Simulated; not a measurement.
**AlGa3N4: In on the Ga sites**

Method: DFT PBEsol, scalar-relativistic, plane waves, PAW. Run with 420 eV cutoff, 8×8×8 k-mesh, Gaussian smearing of 0.01 eV, no spin polarisation.

The relaxed crystal:

```
CELL_PARAMETERS angstrom
-4.46763 4.46763 0.00000
0.00000 4.46763 -4.46763
-4.46763 0.00000 -4.46763
ATOMIC_POSITIONS crystal
Al 0.50000 0.50000 0.50000
Al 0.00000 0.00000 0.00000
Ga 0.00000 0.50000 0.50000
Ga 0.50000 0.00000 0.00000
Ga 0.50000 0.50000 0.00000
Ga 0.00000 0.00000 0.50000
Ga 0.50000 0.00000 0.50000
Ga 0.00000 0.50000 0.00000
N 0.62248 0.13255 0.62248
N 0.12248 0.63255 0.12248
N 0.62248 0.62248 0.62248
N 0.12248 0.12248 0.12248
N 0.13255 0.62248 0.62248
N 0.63255 0.12248 0.12248
N 0.62248 0.62248 0.13255
N 0.12248 0.12248 0.63255
```

In takes some of the 6 Ga sites (atoms counted from 1 in the order above); cell and atoms are relaxed within the symmetry of each ordered start. The mixing energy is per mixed site over the two end members in this structure and cell, which needn't be the stable phases, so a gain doesn't show that the mixture is stable. These are small ordered cells, not random alloys. Gaps are Kohn–Sham gaps, read on the k-mesh where the zone wasn't searched.

End members: AlGa3N4 at 11.15 Å³/atom and AlIn3N4 at 14.06 Å³/atom.

Problem. Do Ga and In mix with a gain or a cost in energy here?

Solution. With a cost in all cells computed: 72.8 meV/site at x = 0.167 (sites 6), 107.6 meV/site at x = 0.500 (sites 6 7 8), 140.5 meV/site at x = 0.500 (sites 3 6 8), 111.1 meV/site at x = 0.667 (sites 3 4 5 8), 63.0 meV/site at x = 0.833 (sites 3 4 5 6 8).

Problem. How well does Vegard's rule hold for the volume?

Solution. The excess over the straight line is -0.07 % at x = 0.167, -0.27 % at x = 0.500, +0.06 % at x = 0.500, -0.07 % at x = 0.667, -0.08 % at x = 0.833.

Problem. The end members' gaps are 2.29 and 0.50 eV. How does the gap bow?

Solution. 1.71 eV at x = 0.167 (-0.28 eV from the line), 0.99 eV at x = 0.500 (-0.40 eV from the line), 1.03 eV at x = 0.500 (-0.36 eV from the line), 0.76 eV at x = 0.667 (-0.34 eV from the line), 0.61 eV at x = 0.833 (-0.19 eV from the line).

Cost: 7 runs of about 61 core-minutes in all, on Oxide Virtual Turin-like Processor (Zen 5) (shared hosts).